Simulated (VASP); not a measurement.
# HfO2 (Fm-3m) in VASP: notebook, part 2 of 2

VASP 6.6.1. Earlier steps stand in the parts before.

## 3. Relaxation of cell and atoms, PBE

This run uses another cell than the first one, of 11.15 Å³/atom, 1.010 times its volume.

Input file INCAR:

```
ALGO     = Normal         # electronic algorithm
EDIFF    = 1E-7           # SCF threshold, eV
EDIFFG   = -0.005         # ionic threshold
ENCUT    = 600            # plane-wave cutoff, eV
GGA      = PE             # functional
IBRION   = 2              # ionic algorithm
ISIF     = 3              # what is computed and relaxed
ISMEAR   = 0              # smearing method
LASPH    = T              # aspherical terms in the spheres
LCHARG   = F              # write CHGCAR
LREAL    = F              # projectors in reciprocal space
LWAVE    = F              # write WAVECAR
NELM     = 100            # most SCF steps
NSW      = 100            # ionic steps
PREC     = Accurate       # precision mode
SIGMA    = 0.02           # smearing width, eV
```

Input file KPOINTS:

```
k-points
0
Gamma
  8 8 8
```

Input file POSCAR:

```
HfO2
1.0
    0.0000000000      2.5575000000      2.5575000000
    2.5575000000      0.0000000000      2.5575000000
    2.5575000000      2.5575000000      0.0000000000
Hf O
1 2
Direct
    0.0000000000      0.0000000000      0.0000000000
    0.2500000000      0.2500000000      0.2500000000
    0.7500000000      0.7500000000      0.7500000000
```

Potentials or basis: VASP PAW PBE potentials, release 64 (Hf_pv, O).

Started as:

```
cat potpaw_PBE.64/Hf_pv/POTCAR potpaw_PBE.64/O/POTCAR > POTCAR
mpirun -np 1 vasp_std > vasp.out
```

OUTCAR:

```text
EDIFF = 1E-7
   EDIFFG = -0.005
   ENCUT = 600
   GGA = PE
   IBRION = 2
   ISIF = 3
   ISMEAR = 0
   LASPH = T
   LREAL = F
   NELM = 100
   NSW = 100
   PREC = Accurate

 ion  position               nearest neighbor table
   1  0.000  0.000  0.000-   3 2.21   3 2.21   3 2.21   2 2.21   3 2.21   2 2.21   2 2.21   2 2.21

   2  0.250  0.250  0.250-   1 2.21   1 2.21   1 2.21   1 2.21
   3  0.750  0.750  0.750-   1 2.21   1 2.21   1 2.21   1 2.21

  LATTYP: Found a face centered cubic cell.
 ALAT       =     5.1150000000

  Lattice vectors:

 A1 = (   0.0000000000,   2.5575000000,   2.5575000000)
 A2 = (   2.5575000000,   0.0000000000,   2.5575000000)
 A3 = (   2.5575000000,   2.5575000000,   0.0000000000)

Analysis of symmetry for initial positions (statically):
=====================================================================
 Subroutine PRICEL returns:
 Original cell was already a primitive cell.

 Routine SETGRP: Setting up the symmetry group for a
 face centered cubic supercell.

 Subroutine GETGRP returns: Found 48 space group operations
 (whereof 48 operations were pure point group operations)
 out of a pool of 48 trial point group operations.

The static configuration has the point symmetry O_h .

Analysis of symmetry for dynamics (positions and initial velocities):
=====================================================================
 Subroutine PRICEL returns:
 Original cell was already a primitive cell.

 Routine SETGRP: Setting up the symmetry group for a
 face centered cubic supercell.

 Subroutine GETGRP returns: Found 48 space group operations
 (whereof 48 operations were pure point group operations)
 out of a pool of 48 trial point group operations.

The dynamic configuration has the point symmetry O_h .

 Subroutine INISYM returns: Found 48 space group operations
 (whereof 48 operations are pure point group operations),
 and found     1 'primitive' translations

----------------------------------------------------------------------------------------

                                     Primitive cell

  volume of cell :      33.4562

  direct lattice vectors                    reciprocal lattice vectors
     0.000000000  2.557500000  2.557500000    -0.195503421  0.195503421  0.195503421
     2.557500000  0.000000000  2.557500000     0.195503421 -0.195503421  0.195503421
     2.557500000  2.557500000  0.000000000     0.195503421  0.195503421 -0.195503421

  length of vectors
     3.616851186  3.616851186  3.616851186     0.338621859  0.338621859  0.338621859

  position of ions in fractional coordinates (direct lattice)
     0.000000000  0.000000000  0.000000000
     0.250000000  0.250000000  0.250000000
     0.750000000  0.750000000  0.750000000

  ion indices of the primitive-cell ions
   primitive index   ion index
                 1           1
                 2           2
                 3           3

----------------------------------------------------------------------------------------

 KPOINTS: k-points

Automatic generation of k-mesh.
 Grid dimensions read from file:
 generate k-points for:    8    8    8

 Generating k-lattice:

  Cartesian coordinates                     Fractional coordinates (reciprocal lattice)
[... 51 lines left out ...]
   PREC   = accura    normal or accurate (medium, high low for compatibility)
   ISTART =      0    job   : 0-new  1-cont  2-samecut
   ICHARG =      2    charge: 1-file 2-atom 10-const
   ISPIN  =      1    spin polarized calculation?
   LNONCOLLINEAR =      F non collinear calculations
   LSORBIT =      F    spin-orbit coupling
   LASPH  =      T    aspherical Exc in radial PAW
   ENCUT  =  600.0 eV  44.10 Ry    6.64 a.u.   7.22  7.22  7.22*2*pi/ulx,y,z
   NELM   =    100;   NELMIN=  2; NELMDL= -5     # of ELM steps
   EDIFF  = 0.1E-06   stopping-criterion for ELM
   LREAL  =      F    real-space projection
   EDIFFG = -.5E-02   stopping-criterion for IOM
   NSW    =    100    number of steps for IOM
   IBRION =      2    ionic relax: 0-MD 1-quasi-New 2-CG
   NFREE  =      1    steps in history (QN), initial steepest desc. (CG)
   ISIF   =      3    stress and relaxation
   ISYM   =      2    0-nonsym 1-usesym 2-fastsym
   POTIM  = 0.5000    time-step for ionic-motion
   TEBEG  =    0.0;   TEEND  =   0.0 temperature during run
   PSTRESS=    0.0 pullay stress
   NELECT =      22.0000    total number of electrons
   NUPDOWN=      -1.0000    fix difference up-down
   EMIN   =  10.00;   EMAX   =-10.00  energy-range for DOS
   EFERMI =   0.00;   METHOD = LEGACY
   ISMEAR =     0;   SIGMA  =   0.02  broadening in eV -4-tet -1-fermi 0-gaus
   EFERMI_NEDOS =   21; number of points for ismear=-14 and -15
   IALGO  =     38    algorithm
   IMIX   =      4    mixing-type and parameters
     AMIX     =   0.40;   BMIX     =  1.00
     AMIX_MAG =   1.60;   BMIX_MAG =  1.00
  volume/ion in A,a.u.               =      11.15        75.26
  Fermi-wavevector in a.u.,A,eV,Ry     =   1.423607  2.690227 27.574337  2.026657
  Thomas-Fermi vector in A             =   2.544186
   LORBIT       =      0    0 simple, 1 ext, 2 COOP (PROOUT), +10 PAW based schemes
   GGA     = PE    functional components
   LHFCALC =     F    Hartree Fock is set to
   AEXX    =    0.0000 exact exchange contribution
   IVDW    =     0    specifies the selected vdW correction
   LEPSILON=     F    determine dielectric tensor
   LRPA    =     F    only Hartree local field effects (RPA)
 conjugate gradient relaxation of ions
 non-spin polarized calculation
 Gauss-broadening in eV      SIGMA  =   0.02
  energy-cutoff  :      600.00
  volume of cell :       33.46
 maximum number of plane-waves:      1139
 NGX is ok and might be reduce to    30
   NGX = 15   NGY = 15   NGZ = 15

--------------------------------------- Ionic step        1  -------------------------------------------

 number of electron      21.9999993 magnetization

 Free energy of the ion-electron system (eV)
  ---------------------------------------------------
  ext. energy  EPLUGINS =         0.00000000
  ---------------------------------------------------
  free energy    TOTEN  =       -30.23879933 eV

  energy without entropy =      -30.23879933  energy(sigma->0) =      -30.23879933

------------------------ aborting loop because EDIFF is reached ----------------------------------------

  FORCE on cell =-STRESS in cart. coord.  units (eV):
  Direction    XX          YY          ZZ          XY          YZ          ZX
  --------------------------------------------------------------------------------------
  -------------------------------------------------------------------------------------
  Total       -1.3018639     -1.3018639     -1.3018639      0.0000000     -0.0000000      0.0000000
  in kB      -62.3446557    -62.3446557    -62.3446557      0.0000000     -0.0000000      0.0000000
  external PRESSURE =     -62.3446557 kB  Pullay stress =       0.0000000 kB
[... 61 lines left out ...]
--------------------------------------- Ionic step        3  -------------------------------------------

 number of electron      21.9999997 magnetization

 Free energy of the ion-electron system (eV)
  ---------------------------------------------------
  ext. energy  EPLUGINS =         0.00000000
  ---------------------------------------------------
  free energy    TOTEN  =       -30.25604119 eV

  energy without entropy =      -30.25604119  energy(sigma->0) =      -30.25604119

 E-fermi :   4.4092     XC(G=0): -11.8352

 val. band max:        4.2722588194   @ k =   0.5000   0.5000   0.0000
 cond. band min:       8.0739818975   @ k =   0.5000   0.5000   0.0000
 fundamental gap:      3.8017230781
 Fermi energy:         4.4092176027

 k-point     1 :       0.0000    0.0000    0.0000
  band No.  band energies     occupation
      1     -25.4161      2.00000
      2     -25.4161      2.00000
      3     -25.4161      2.00000
      4     -14.4554      2.00000
      5     -11.4261      2.00000
      6      -1.0663      2.00000
      7      -1.0663      2.00000
      8      -1.0663      2.00000
      9       3.6652      2.00000
     10       3.6652      2.00000
     11       3.6652      2.00000
     12       8.1535      0.00000
     13       8.1535      0.00000
     14      10.1065      0.00000
[... 401 lines left out ...]
      2     -25.5894      2.00000
      3     -25.4933      2.00000
      4     -12.8663      2.00000
      5     -12.3161      2.00000
      6      -0.5510      2.00000
      7      -0.2024      2.00000
      8       0.7592      2.00000
      9       2.0535      2.00000
     10       2.9207      2.00000
     11       3.0235      2.00000
     12       8.8758      0.00000
     13       9.2780      0.00000
     14      11.2670      0.00000
     15      12.3609      0.00000

 [... further k-points ...]
[... 5 lines left out ...]
  --------------------------------------------------------------------------------------
  -------------------------------------------------------------------------------------
  Total       -0.0120219     -0.0120219     -0.0120219      0.0000000     -0.0000000      0.0000000
  in kB       -0.5908608     -0.5908608     -0.5908608      0.0000000     -0.0000000      0.0000000
  external PRESSURE =      -0.5908608 kB  Pullay stress =       0.0000000 kB
[... 18 lines left out ...]
  FREE ENERGIE OF THE ION-ELECTRON SYSTEM (eV)
  ---------------------------------------------------
  free  energy   TOTEN  =       -30.2560411851 eV

  energy  without entropy=      -30.2560411851  energy(sigma->0) =      -30.25604119

 reached required accuracy - stopping structural energy minimisation
```

Run time: 29 s. Hardware: 1 thread of Intel Xeon 6975P-C (Granite Rapids), shared host; peak memory 0.18 GiB.

What came out:

```
Free energy                            : -30.2560 eV
Relaxed volume                         : 10.87 Å³/atom
Relaxed cell                           : a = 3.586 Å, b = 3.586 Å, c = 3.586 Å, α = 60.00°, β = 60.00°, γ = 60.00°
Space group after relaxing (to 0.05 Å) : Fm-3m (No. 225)
Energy gained by relaxing              : 5.7 meV/atom
Ionic steps                            : 3
Pressure after relaxing                : -0.1 GPa
Band gap on the k mesh                 : 3.80 eV, direct
```

Step by step:
| step | energy change (eV) | largest force (eV/Å) | pressure (GPa) | volume (Å³) |
| --- | --- | --- | --- | --- |
| 1 | 0.0000 | 0.0000 | -6.23 | 33.46 |
| 2 | 0.0194 | 0.0000 | 10.19 | 31.40 |
| 3 | -0.0172 | 0.0000 | -0.06 | 32.60 |

Final structure:
```
Hf O
1.0
     0.00000    2.53546    2.53546
     2.53546    0.00000    2.53546
     2.53546    2.53546    0.00000
Hf O
1 2
Direct
  0.00000 0.00000 0.00000
  0.25000 0.25000 0.25000
  0.75000 0.75000 0.75000
```

Levels at points of the mesh, in eV from the valence-band top:
```tsv
k point	band 8	band 9	band 10	band 11	band 12	band 13	band 14	band 15
(0.00, 0.00, 0.00)	-5.34	-0.61	-0.61	-0.61	3.88	3.88	5.83	10.42
(0.50, 0.00, 0.00)	-3.04	-2.73	-1.83	-1.83	4.61	4.61	6.98	9.07
(0.50, 0.50, 0.00)	-3.46	-1.53	-1.53	0.00	3.80	5.50	6.63	8.16
```

Caveat: spin-orbit coupling is left out, which moves the levels of the heavy elements.

## 4. Single point, PBE

This run uses another cell than the first one, of 11.15 Å³/atom, 1.010 times its volume.

Input file INCAR:

```
  PREC = Accurate
  ENCUT = 520
  EDIFF = 1E-7
  ISMEAR = 0
  SIGMA = 0.1
  LREAL = False
  LASPH = True
  NELM = 100
  ALGO = Normal
  ISIF = 2
  LWAVE = False
  LCHARG = False
  GGA = PE
  NBANDS = 18
```

Input file KPOINTS:

```
regular mesh
0
Gamma
  6 6 6
```

POSCAR is that of step 3.

Started as:

```
cat potpaw_PBE.64/Hf_pv/POTCAR potpaw_PBE.64/O/POTCAR > POTCAR
mpirun -np 1 vasp_std > vasp.out
```

Wall time 6.3 s (1 thread of Intel Xeon 6975P-C (Granite Rapids), shared host); peak memory 0.16 GiB.

It converged, with:

```
Free energy            : -30.2336 eV
Pressure               : -6.0 GPa
Band gap on the k mesh : 3.73 eV, direct
```

Levels at points of the mesh, in eV from the valence-band top:
| k point | band 7 | band 8 | band 9 | band 10 | band 11 | band 12 | band 13 | band 14 | band 15 | band 16 |
| --- | --- | --- | --- | --- | --- | --- | --- | --- | --- | --- |
| (0.00, 0.00, 0.00) | -5.18 | -5.18 | -0.59 | -0.59 | -0.59 | 3.81 | 3.81 | 5.62 | 10.09 | 10.09 |
| (0.50, 0.00, 0.00) | -4.17 | -3.00 | -2.67 | -1.80 | -1.80 | 4.51 | 4.51 | 6.74 | 8.98 | 9.10 |
| (0.50, 0.50, 0.00) | -3.40 | -3.40 | -1.48 | -1.48 | 0.00 | 3.73 | 5.36 | 6.39 | 7.93 | 7.93 |

Caveat: spin-orbit coupling is left out, which moves the levels of the heavy elements.

## 5. Overview

```csv
task,cell,k mesh,cutoff (eV),smearing,gap on the mesh (eV),pressure (GPa)
single point,"Fm-3m, 11.04 Å³/atom",8 × 8 × 8,520,gaussian 0.02 eV,3.76,-3.6
relaxation of cell and atoms,relaxed,8 × 8 × 8,600,gaussian 0.02 eV,3.80,-0.1
single point,"Fm-3m, 11.15 Å³/atom",6 × 6 × 6,520,gaussian 0.1 eV,3.73,-6.0
```

Alike in all rows: level PBE; potentials or basis VASP PAW PBE potentials, release 64 (Hf_pv, O); no spin polarisation.

Caveats: spin-orbit coupling is left out, which moves the levels of the heavy elements.

Total energies depend on the potentials used, so only differences within one code and one set of settings carry meaning.
